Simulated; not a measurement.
# IrPt (R-3m): further runs

One crystal, IrPt, is run at these levels: LDA, PBEsol, r2SCAN; tasks: band structure.

Program: an electronic-structure code. These are calculated values, not measurements. Logs are shortened: lines on timing, memory, paths and dates and some standing lists are left out, and cuts for length are marked.

### 1 The crystal as given

Symmetry: R-3m, No. 166, trigonal system. The conventional cell has a = 2.785 Å, b = 2.785 Å, c = 13.499 Å, α = 90.00°, β = 90.00°, γ = 120.00°. Pt (site symmetry -3m) is surrounded by 6 Ir at 2.77 Å and 6 Pt at 2.78 Å. Ir (site symmetry -3m) has 6 Pt at 2.77 Å and 6 Ir at 2.78 Å as nearest neighbours.

The cell comes from a database or a generator and needn't be the stable form of this composition.

### 2 Band structure, LDA

File input.yaml:

```yaml
crystal:
  lattice:
    - [1.3924249017, 0.8039168918, 4.4996969227]
    - [-1.3924249017, 0.8039168918, 4.4996969227]
    - [0.0, -1.6078337837, 4.4996969227]
  atoms:
    - { symbol: Pt, position: [0.5, 0.5, 0.5] }
    - { symbol: Ir, position: [0.0, 0.0, 0.0] }
hamiltonian:
  xc: lda
  pseudopotentials: { kind: paw }
kpoints:
  mp_grid: { grid: [6, 6, 6] }
  band_path:
    path:
      - [[0.0, 0.0, 0.0], [0.5, 0.0, 0.0], [0.5, 0.1879463188, -0.1879463188]]
      - [[0.8120536812, 0.5, 0.1879463188], [0.5, 0.5, 0.5], [0.0, 0.0, 0.0], [0.3439731594, 0.0, -0.3439731594]]
      - [[0.6560268406, 0.3439731594, 0.0], [0.5, 0.5, 0.0], [0.6560268406, 0.6560268406, 0.1879463188], [0.5, 0.5, 0.5]]
      - [[0.5, 0.0, 0.0], [0.8120536812, 0.3439731594, 0.3439731594]]
    npoints: 14
scf:
  occupations: { method: fermi_dirac, width: 0.05 }
  n_extra_bands: 6
output:
  forces: true
  stress: true
  eigenvalues: true
  fatbands: true
```

Potentials or basis: built-in PAW.

Launch:

```bash
$ dft run input.yaml --threads 2 --pin off --max-ram 5632MiB --backend cpu --events-out ev --progress --plain --runs-dir out
```

The log of the run:

```text
Warning: RAYON_NUM_THREADS=2 ignored (pool sized by the plan → 2); use --threads N
basis.fft_grid_basis auto: the FFT boxes are laid along the combinations [[1, 0, -1], [0, 1, -1], [0, 0, 1]] of the cell's own vectors, 2.785, 2.785 and 4.778 Å long. The dense box has 20×20×32 points. Along the cell's own vectors, as sized, it would have 32×32×32, 2.56 times as many. Of the 12 symmetry operations that the crystal satisfies within crystal.symmetry.tolerance (time reversal apart; of a slab, those that keep its plane) the dense box along the cell's own vectors carries 12, and the one as laid loses 8 of those. basis.fft_grid_basis: typed keeps the cell's own vectors: state it where this run's energies or levels are differenced outside the engine with another run's, or held beside a run that keeps those vectors.
scf.n_extra_bands = 6 over 18 filled bands (N_el = 35.0): the run solves 24 bands
Engine: dft, x86_64-unknown-linux-gnu
Pseudopotentials: kind: paw
Pseudopotential: Pt, paw, valence charge 18, recommended cutoff 420 eV (normal), Pt.paw
Pseudopotential: Ir, paw, valence charge 17, recommended cutoff 420 eV (normal), Ir.paw
Functional definition: SPW92
  exchange = slater_x
  correlation = pw_c
Crystal: 2 atoms, lattice volume = 30.222 Å³
Basis set: ecut = 420 eV, 603 PW (Γ), FFT grids on a1−a3, a2−a3, a3
Bands: 24, of which v1, the nominal top of the filled ones, is band 18 counted from 1 (17 counted from 0)
Symmetry: 12 space group operations
Space group: R-3m (ITA 166), of the structure as read, at distance tolerance 3.1e-5 Å
k-points: 32 of 216
Non-local potential: Pt, projectors of the file, l = 0: 3, l = 1: 2, l = 2: 2, l = 3: 1
Non-local potential: Ir, projectors of the file, l = 0: 3, l = 1: 2, l = 2: 2, l = 3: 1
PAW form: soft (Blöchl's): semilocal exchange-correlation on the pseudo side does not see the compensation charge
PAW frozen core: Pt, regenerated for the run's functional, and the local potential with it (the file was generated under x = pbe(κ = 0.804, μ = 0.2195149727645171), c = pbe(β = 0.06672455060314922))
PAW frozen core: Ir, regenerated for the run's functional, and the local potential with it (the file was generated under x = pbe(κ = 0.804, μ = 0.2195149727645171), c = pbe(β = 0.06672455060314922))
PAW one-centre angular grid: Pt, 590 points (default); XC on 64 Gauss nodes
PAW one-centre angular grid: Ir, 590 points (default); XC on 64 Gauss nodes
Initial density: superposition of atomic densities (neutral atoms: chi_scale 0, normalization atom), corrected by the library's trained network
Initial wavefunctions: pseudopotential atomic-orbital guess
Functional: x = slater, c = lda
SCF iter   1: F=—  HF=-23908.151877 eV  |F-HF|=—  |Δ(HF+E_count)|=         —  Δρ=1.20e-2  dr2=5.34e-2  ethr=1.77e-3  ⟨swp⟩=5.5  Hψ=3134  notcnv=0  defer=7
preconditioner: auto → Kerker (q_TF=auto, 2.796 Å⁻¹)  [metal: Δε(μ)=0.069 eV  Ē_g=11.746 eV  σ=0.050 eV  W_gap=0.32  n_scr=16 (ndim 8)  ℏωp=29.4 eV  f_vac=0.000  D(μ)=3.26/eV (n_scr^D=36)]
SCF iter   2: F=—  HF=-23908.148082 eV  |F-HF|=—  |Δ(HF+E_count)|=   3.80e-3  Δρ=5.64e-3  dr2=1.19e-2  ethr=1.52e-4  ⟨swp⟩=1.0  Hψ=1025  notcnv=0  defer=13
SCF iter   3: F=—  HF=-23908.146868 eV  |F-HF|=—  |Δ(HF+E_count)|=   1.21e-3  Δρ=7.58e-4  dr2=2.26e-4  ethr=3.39e-5  ⟨swp⟩=1.0  Hψ=737  notcnv=0  defer=13
SCF iter   4: F=—  HF=-23908.146847 eV  |F-HF|=—  |Δ(HF+E_count)|=   2.10e-5  Δρ=1.41e-4  dr2=1.57e-5  ethr=6.46e-7  ⟨swp⟩=1.0  Hψ=744  notcnv=0  defer=13
SCF iter   5: F=—  HF=-23908.146846 eV  |F-HF|=—  |Δ(HF+E_count)|=   1.19e-6  Δρ=4.41e-5  dr2=1.51e-6  ethr=4.48e-8  ⟨swp⟩=1.2  Hψ=805  notcnv=0  defer=13
SCF iter   6: F=-23908.146845 eV  HF=-23908.146845 eV  |F-HF|=1.20e-8  |Δ(HF+E_count)|=   2.05e-7  Δρ=7.89e-6  dr2=2.19e-8  ethr=2.86e-10  ⟨swp⟩=5.6  Hψ=2898  notcnv=0
SCF 1 converged in 6 iterations: F = -23908.146845 eV  dr2 = 2.19e-8
NSCF: frozen V_eff on 130 k-points
SCF converged after 6 iterations
Free energy (F): -23908.146845 eV
Harris-Foulkes:  -23908.146845 eV  (|F-HF|=1.20e-8)
Internal energy: -23908.120918 eV  (E = F + TS)
E sigma→0 (E₀):  -23908.133881 eV
Entropy (-TS):   -0.025928 eV (-12.964 meV/atom)
Fermi energy:    23.183812 eV
--- Per-component energies (eV) ---
  E_band       = -255.915043
  E_kinetic    = 1259.104191
  E_local      = -2621.431988  (includes V_loc(G=0)·N_el)
  E_nonlocal   = 286.028286
  E_hartree    = 977.184021
  E_xc         = -525.939533
  E_vxc        = -601.488119  (∫ρ·V_xc dr)
  E_paw        = -18130.433266  (= ΣΔE_a)
  E_vpaw       = -532.494060  (= ΣTr[D̂ρ^β])
  E_aug_tail   = 0.000229  (compensation charges beyond the density's cutoff)
  E_ewald      = -5153.508329
  E_core_change = 0.875472  (= ΣΔE_core)
  E_smearing   = -0.025928  (= −TS)
  E_closure    = 0.000000  (closes the sum)
  Σ components = -23908.146845   (vs F -23908.146845, Δ=0.00e0)
--- Forces (eV/Å), atoms counted from 1 ---
  atom   1  Pt    -0.00000000     0.00000000     0.00000000
  atom   2  Ir     0.00000000     0.00000000     0.00000000
  max |Σ_I F_I| component: 8.41e-29 eV/Å
--- Stress (GPa, compression-positive) ---
      -17.174135       0.000000      -0.000000
        0.000000     -17.174135       0.000000
       -0.000000       0.000000     -18.116594
  P = ⅓ Tr σ = -17.4883 GPa (-174.883 kbar)
--- Band table (eV; the first three rows and the last of 32) ---
  k-point 0: bands = ["-75.7760", "-69.2559", "-30.0091", "-29.6615", "-29.6615", "-26.0393", "-25.7979", "-25.7979", "12.8081", "15.7937", "19.1834", "19.1834", "19.5798", "19.6137", "19.6137", "21.7976", "21.7976", "22.7183", "23.7198", "23.7198", "29.4847", "36.9453", "37.4351", "41.6973"]
  k-point 1: bands = ["-75.7709", "-69.2483", "-29.9941", "-29.7483", "-29.6829", "-26.0300", "-25.9148", "-25.8264", "13.8005", "16.6188", "18.6852", "18.9692", "19.7482", "19.9462", "20.1133", "20.5077", "21.3523", "22.0853", "23.3441", "26.5084", "29.5983", "37.8394", "38.9155", "39.6496"]
  k-point 2: bands = ["-75.7606", "-69.2332", "-29.9640", "-29.9194", "-29.7254", "-26.1441", "-26.0112", "-25.8832", "15.9813", "17.3201", "18.0820", "18.4405", "19.3556", "19.7803", "20.3931", "21.4117", "22.4227", "22.7232", "23.3463", "27.7058", "32.2160", "33.1353", "36.0885", "39.8191"]
  k-point 31: bands = ["-75.7760", "-69.2560", "-29.9931", "-29.6612", "-29.6612", "-26.0639", "-25.7985", "-25.7985", "14.8251", "15.0628", "18.7878", "19.4192", "19.5215", "19.5215", "20.3366", "20.3366", "21.3425", "21.3425", "22.4974", "22.4974", "36.4075", "36.7976", "39.1840", "39.7156"]
```

It took 4.6 s on 2 threads of Intel Xeon at 2.50GHz (Skylake/Cascade Lake), shared host; peak memory 0.34 GiB.

What came out:

```yaml
Free_energy: -23908.1468 eV
Pressure: -17.5 GPa
Band_gap_on_the_k_mesh: none (metal or under the smearing width)
```

Levels at the corners of the path, in eV from the Fermi level:
```csv
point,band 14,band 15,band 16,band 17,band 18,band 19,band 20,band 21
Γ,-3.57,-3.57,-1.39,-1.39,-0.47,0.54,0.54,6.30
L,-3.22,-2.57,-1.55,-0.12,1.17,2.87,3.68,7.23
B1,-3.26,-1.84,-1.67,-0.18,0.37,5.11,5.32,6.22
B,-3.26,-1.84,-1.67,-0.18,0.37,5.11,5.32,6.22
Z,-3.66,-2.85,-2.85,-1.84,-1.84,-0.69,-0.69,13.22
Γ,-3.57,-3.57,-1.39,-1.39,-0.47,0.54,0.54,6.30
X,-3.25,-1.94,-1.46,-0.34,0.28,4.67,5.74,5.75
Q,-3.25,-1.94,-1.46,-0.34,0.28,4.67,5.74,5.75
F,-0.57,-0.17,0.27,0.63,1.01,1.26,1.72,6.11
P1,-1.83,-0.44,-0.20,0.18,1.14,1.69,2.07,5.99
Z,-3.66,-2.85,-2.85,-1.84,-1.84,-0.69,-0.69,13.22
L,-3.22,-2.57,-1.55,-0.12,1.17,2.87,3.68,7.23
P,-1.83,-0.44,-0.20,0.18,1.14,1.69,2.07,5.99
```

Caveat: the k mesh is coarse (spacing up to 0.44 Å⁻¹), so the values aren't converged; spin-orbit coupling is left out, which moves the levels of the heavy elements; the PAW data sets come from PBE, with cores solved anew for the run's functional, which leaves a small shift of forces and pressure.

### 3 Band structure, PBEsol

input.yaml, as its differences from that of step 2:

```diff
@@ -9,3 +9,3 @@
 hamiltonian:
-  xc: lda
+  xc: pbesol
   pseudopotentials: { kind: paw }
@@ -27,2 +27,6 @@
   eigenvalues: true
-  fatbands: true
+  fatbands: false
+  write_density: true
+  write_potential: true
+  elf: true
+  volumetric_format: npy
```

Potentials or basis: built-in PAW.

Launch:

```bash
$ dft run input.yaml --threads 2 --pin off --max-ram 5632MiB --backend cpu --events-out ev --progress --plain --runs-dir out
```

The log of the run:

```text
Warning: RAYON_NUM_THREADS=2 ignored (pool sized by the plan → 2); use --threads N
basis.fft_grid_basis auto: the FFT boxes are laid along the combinations [[1, -1, 0], [0, 1, 0], [0, -1, 1]] of the cell's own vectors, 2.785, 4.778 and 2.785 Å long. The dense box has 20×32×20 points. Along the cell's own vectors, as sized, it would have 32×32×32, 2.56 times as many. Of the 12 symmetry operations that the crystal satisfies within crystal.symmetry.tolerance (time reversal apart; of a slab, those that keep its plane) the dense box along the cell's own vectors carries 12, and the one as laid loses 8 of those. basis.fft_grid_basis: typed keeps the cell's own vectors: state it where this run's energies or levels are differenced outside the engine with another run's, or held beside a run that keeps those vectors. Those combinations have planes normal to reciprocal vector 3, as the cell's own vectors have. Each planar average written beside output.write_density, output.write_potential has a row for each plane of the box: 20. The volumetric files lie along those combinations, not along the cell's own vectors: a cube or XSF file states them, and fields.json those of NumPy files.
scf.n_extra_bands = 6 over 18 filled bands (N_el = 35.0): the run solves 24 bands
Engine: dft, x86_64-unknown-linux-gnu
Pseudopotentials: kind: paw
Pseudopotential: Pt, paw, valence charge 18, recommended cutoff 420 eV (normal), Pt.paw
Pseudopotential: Ir, paw, valence charge 17, recommended cutoff 420 eV (normal), Ir.paw
Functional definition: PBEsol
  exchange = pbesol_x
  correlation = pbesol_c
Crystal: 2 atoms, lattice volume = 30.222 Å³
Basis set: ecut = 420 eV, 603 PW (Γ), FFT grids on a1−a2, a2, −a2+a3, exchange–correlation on 40×64×40 points (8 copies of the dense FFT grid, shifted against one another)
Bands: 24, of which v1, the nominal top of the filled ones, is band 18 counted from 1 (17 counted from 0)
Symmetry: 12 space group operations
[... 36 lines left out ...]
  E_vxc        = -600.751729  (∫ρ·V_xc dr)
  E_paw        = -18404.623559  (= ΣΔE_a)
  E_vpaw       = -524.972640  (= ΣTr[D̂ρ^β])
  E_aug_tail   = 0.000255  (compensation charges beyond the density's cutoff)
  E_ewald      = -5153.508329
  E_core_change = 0.552266  (= ΣΔE_core)
  E_smearing   = -0.025636  (= −TS)
  E_closure    = 0.000000  (closes the sum)
  Σ components = -24182.666207   (vs F -24182.666207, Δ=0.00e0)
--- Forces (eV/Å), atoms counted from 1 ---
  atom   1  Pt    -0.00000000     0.00000000     0.00000000
  atom   2  Ir     0.00000000     0.00000000     0.00000000
  max |Σ_I F_I| component: 1.18e-28 eV/Å
--- Stress (GPa, compression-positive) ---
      -11.953703       0.000000      -0.000000
        0.000000     -11.953703       0.000000
       -0.000000       0.000000     -12.748146
  P = ⅓ Tr σ = -12.2185 GPa (-122.185 kbar)
--- Band table (eV; the first three rows and the last of 32) ---
  k-point 0: bands = ["-75.5119", "-69.0128", "-29.8073", "-29.4612", "-29.4612", "-25.8475", "-25.6050", "-25.6050", "12.9818", "15.9752", "19.3742", "19.3742", "19.7740", "19.8050", "19.8050", "21.9858", "21.9858", "22.8488", "23.9130", "23.9130", "29.7123", "37.0456", "37.5417", "41.8904"]
  k-point 1: bands = ["-75.5067", "-69.0052", "-29.7923", "-29.5481", "-29.4826", "-25.8382", "-25.7221", "-25.6336", "13.9736", "16.7994", "18.8678", "19.1547", "19.9423", "20.1375", "20.3000", "20.6783", "21.5366", "22.2735", "23.5377", "26.6816", "29.8155", "37.9652", "39.0228", "39.7938"]
  k-point 2: bands = ["-75.4964", "-68.9900", "-29.7621", "-29.7194", "-29.5251", "-25.9515", "-25.8194", "-25.6903", "16.1543", "17.4996", "18.2573", "18.6131", "19.5353", "19.9617", "20.5852", "21.5955", "22.6104", "22.9149", "23.5398", "27.9160", "32.3818", "33.3134", "36.2583", "40.0012"]
  k-point 31: bands = ["-75.5118", "-69.0129", "-29.7912", "-29.4609", "-29.4609", "-25.8722", "-25.6057", "-25.6057", "15.0054", "15.2300", "18.9678", "19.6012", "19.7121", "19.7121", "20.5285", "20.5285", "21.5326", "21.5326", "22.6875", "22.6875", "36.5475", "36.9475", "39.2927", "39.8372"]
```

Run time: 4 s. Hardware: 2 threads of Intel Xeon at 2.50GHz (Skylake/Cascade Lake), shared host; peak memory 0.36 GiB.

What came out:

```yaml
Free_energy: -24182.6662 eV
Pressure: -12.2 GPa
Band_gap_on_the_k_mesh: none (metal or under the smearing width)
```

Levels at the corners of the path, in eV from the Fermi level:
| point | band 14 | band 15 | band 16 | band 17 | band 18 | band 19 | band 20 | band 21 |
| --- | --- | --- | --- | --- | --- | --- | --- | --- |
| Γ | -3.57 | -3.57 | -1.39 | -1.39 | -0.53 | 0.54 | 0.54 | 6.34 |
| L | -3.22 | -2.57 | -1.55 | -0.13 | 1.17 | 2.86 | 3.68 | 7.24 |
| B1 | -3.28 | -1.84 | -1.68 | -0.18 | 0.38 | 5.13 | 5.33 | 6.21 |
| B | -3.28 | -1.84 | -1.68 | -0.18 | 0.38 | 5.13 | 5.33 | 6.21 |
| Z | -3.66 | -2.85 | -2.85 | -1.84 | -1.84 | -0.69 | -0.69 | 13.17 |
| Γ | -3.57 | -3.57 | -1.39 | -1.39 | -0.53 | 0.54 | 0.54 | 6.34 |
| X | -3.26 | -1.95 | -1.47 | -0.34 | 0.28 | 4.70 | 5.72 | 5.77 |
| Q | -3.26 | -1.95 | -1.47 | -0.34 | 0.28 | 4.70 | 5.72 | 5.77 |
| F | -0.63 | -0.17 | 0.27 | 0.63 | 1.02 | 1.26 | 1.68 | 6.15 |
| P1 | -1.86 | -0.45 | -0.21 | 0.18 | 1.14 | 1.67 | 2.05 | 6.03 |
| Z | -3.66 | -2.85 | -2.85 | -1.84 | -1.84 | -0.69 | -0.69 | 13.17 |
| L | -3.22 | -2.57 | -1.55 | -0.13 | 1.17 | 2.86 | 3.68 | 7.24 |
| P | -1.86 | -0.45 | -0.21 | 0.18 | 1.14 | 1.67 | 2.05 | 6.03 |

Caveat: the k mesh is coarse (spacing up to 0.44 Å⁻¹), so the values aren't converged; spin-orbit coupling is left out, which moves the levels of the heavy elements; the PAW data sets come from PBE, with cores solved anew for the run's functional, which leaves a small shift of forces and pressure.

### 4 Band structure, r2SCAN

input.yaml, as its differences from that of step 3:

```diff
@@ -9,3 +9,3 @@
 hamiltonian:
-  xc: pbesol
+  xc: r2scan
   pseudopotentials: { kind: paw }
@@ -28,5 +28 @@
   fatbands: false
-  write_density: true
-  write_potential: true
-  elf: true
-  volumetric_format: npy
```

Launch:

```bash
$ dft run input.yaml --threads 2 --pin off --max-ram 5632MiB --backend cpu --events-out ev --progress --plain --runs-dir out
```

Run time: 7.4 s. Hardware: 2 threads of Intel Xeon at 2.50GHz (Skylake/Cascade Lake), shared host; peak memory 0.43 GiB.

It converged, with:

| Property | Result |
| --- | --- |
| Free energy | -24485.3288 eV |
| Pressure | -8.2 GPa |
| Band gap on the k mesh | none (metal or under the smearing width) |

Stress tensor (GPa, compression positive):
```
-7.85  0.00  0.00
 0.00 -7.85  0.00
 0.00  0.00 -8.90
```

Levels at the corners of the path, in eV from the Fermi level:
```
point  band 13  band 14  band 15  band 16  band 17  band 18  band 19  band 20  band 21  band 22
    Γ    -3.69    -3.67    -3.67    -1.48    -1.48    -0.31     0.57     0.57     6.76    14.52
    L    -3.94    -3.25    -2.66    -1.60    -0.15     1.23     3.04     3.95     7.72     8.39
   B1    -3.99    -3.33    -1.93    -1.76    -0.16     0.43     5.53     5.74     6.60     7.14
    B    -3.99    -3.33    -1.93    -1.76    -0.16     0.43     5.53     5.74     6.60     7.14
    Z    -3.78    -3.78    -2.92    -2.92    -1.92    -1.92    -0.71    -0.71    13.99    14.47
    Γ    -3.69    -3.67    -3.67    -1.48    -1.48    -0.31     0.57     0.57     6.76    14.52
    X    -4.11    -3.32    -2.04    -1.55    -0.32     0.34     5.09     6.08     6.19     8.93
    Q    -4.11    -3.32    -2.04    -1.55    -0.32     0.34     5.09     6.08     6.19     8.93
    F    -3.78    -0.41    -0.21     0.27     0.62     1.10     1.35     1.88     6.56     9.83
   P1    -3.80    -1.80    -0.39    -0.25     0.18     1.21     1.81     2.25     6.44    10.68
    Z    -3.78    -3.78    -2.92    -2.92    -1.92    -1.92    -0.71    -0.71    13.99    14.47
    L    -3.94    -3.25    -2.66    -1.60    -0.15     1.23     3.04     3.95     7.72     8.39
    P    -3.80    -1.80    -0.39    -0.25     0.18     1.21     1.81     2.25     6.44    10.68
```

Caveat: the k mesh is coarse (spacing up to 0.44 Å⁻¹), so the values aren't converged; spin-orbit coupling is left out, which moves the levels of the heavy elements; the PAW data sets come from PBE, with cores solved anew for the run's functional, which leaves a small shift of forces and pressure.

### 5 The runs side by side

| level | cutoff (eV) | gap on the mesh (eV) | pressure (GPa) |
| --- | --- | --- | --- |
| LDA | 420 | none | -17.5 |
| PBEsol | 420 | none | -12.2 |
| r2SCAN | 500 | none | -8.2 |

Alike in all rows: task band structure; potentials or basis built-in PAW; no spin polarisation; cell as given; k mesh 6 × 6 × 6; smearing fermi-dirac 0.05 eV; the mesh is coarse, so values aren't converged.

Caveats: all runs use coarse meshes; spin-orbit coupling is left out, which moves the levels of the heavy elements; the PAW data sets come from PBE, with cores solved anew for the run's functional, which leaves a small shift of forces and pressure.

Total energies depend on the potentials used, so only differences within one code and one set of settings carry meaning.
